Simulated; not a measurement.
Crystal: AgAu.

```
Au Ag
1.0
     1.45759    0.84154    4.73064
    -1.45759    0.84154    4.73064
     0.00000   -1.68308    4.73064
Au Ag
1 1
Cartesian
  0.0000 0.0000 7.0960
  0.0000 0.0000 0.0000
```

The cell comes from a database or a generator and needn't be the stable form of this composition.

Program: an electronic-structure code. Alike in all runs: task band structure; potentials or basis all-electron LAPW, scalar-relativistic; no spin polarisation; cell as given; k mesh 11 × 11 × 11; cutoff (eV) 242; smearing fermi-dirac 0.05 eV; basis error allowed 0.001 eV/atom.

Order these runs on this cell by their pressure, lowest first.
A. level LDA
B. level PBEsol
C. level r2SCAN

A (-9.3 GPa), B (-4.8 GPa), C (-0.3 GPa).

Run times: 3 timed runs behind this (inputs of 2 atoms) needed 60 to 82 s of wall time each, on one thread of Arm Neoverse V2. The hosts were shared, and the program was a development build.
